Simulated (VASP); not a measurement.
Input of a VASP 6.6.1 run:

INCAR

```
PREC = Accurate
ENCUT = 520
EDIFF = 1E-6
ISMEAR = 0
SIGMA = 0.1
LREAL = F
LASPH = T
NELM = 100
ALGO = Normal
ISIF = 2
LWAVE = F
LCHARG = F
GGA = PE
NBANDS = 16
```

Contents of KPOINTS:

```
Automatic mesh
0
Gamma
  14 14 14
```

The input POSCAR:

```
ZrS
1.0
    0.0000000000      2.5333542633      2.5333542633
    2.5333542633      0.0000000000      2.5333542633
    2.5333542633      2.5333542633      0.0000000000
Zr S
1 1
Direct
    0.0000000000      0.0000000000      0.0000000000
    0.5000000000      0.5000000000      0.5000000000
```

Potentials or basis: VASP PAW PBE potentials, release 64 (Zr_sv, S).

Launch:

```console
$ cat potpaw_PBE.64/Zr_sv/POTCAR potpaw_PBE.64/S/POTCAR > POTCAR
$ mpirun -np 1 vasp_std > vasp.out
```

**Question.** What does it give for the band gap on the k mesh?

**Answer.** None (metal or under the smearing width).

**Question.** Predict the pressure.

**Answer.** 15.6 GPa.

Caveat: so large a pressure means that the cell lies far from this level's equilibrium, or that cutoff or potentials fall short.

The PBE single point behind this (2 atoms in its input) took 28 s on one MPI rank of Intel Xeon Platinum 8488C (Sapphire Rapids). The host was shared with other jobs, which can slow a run.
